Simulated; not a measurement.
# TiAu: the effect of target pressure

Crystal: TiAu.

```
CELL_PARAMETERS angstrom
3.25400 0.00000 0.00000
0.00000 3.25400 0.00000
0.00000 0.00000 3.25400
ATOMIC_POSITIONS crystal
Au 0.00000 0.00000 0.00000
Ti 0.50000 0.50000 0.50000
```

Measurements of this composition are mostly on another form, of space group No. 51.

Alike in all runs:

* Program: an electronic-structure code
* Task: relaxation of cell and atoms
* Functional: PBEsol
* Potentials or basis: built-in PAW
* Cutoff: 420 eV (not typed: the program's choice for these potentials)
* k mesh: 8 × 8 × 8
* Occupations: fermi-dirac, width 0.05 eV
* Spin: no spin polarisation

Each run relaxes the cell or the atoms first.

```csv
target pressure,relaxed volume (Å³/atom)
0 GPa,16.65
2 GPa,16.45
5 GPa,16.17
10 GPa,15.76
20 GPa,15.08
30 GPa,?
```

Question: What does the run with target pressure 30 GPa give?

Answer: Relaxed volume 14.52 Å³/atom.

Worked out: In Murnaghan's law V^(-B') rises as a straight line in P. The other rows fit best with B' = 4.5, V0 = 16.65 Å³/atom and B0 = 160 GPa, which gives 14.54 Å³/atom at 30 GPa, against the run's 14.52.

Caveats: the plane-wave basis is chosen anew once the cell has moved, so the energies of steps on either side of that aren't comparable; the PAW data sets come from PBE, with cores solved anew for the run's functional, which leaves a small shift of forces and pressure; the volume moved by over 15 % (some runs).

Run times: 6 timed runs behind this (PBEsol cell relaxation; inputs of 2 atoms) took 3.3 to 4.1 s of wall time each (median 3.8 s), on 2 threads of Intel Xeon Platinum 8488C (Sapphire Rapids). Launch command: `dft run input.yaml --threads 2 --pin off --max-ram 5632MiB --backend cpu --events-out ev --progress --plain --runs-dir out`. The hosts were shared, and the program was a development build.
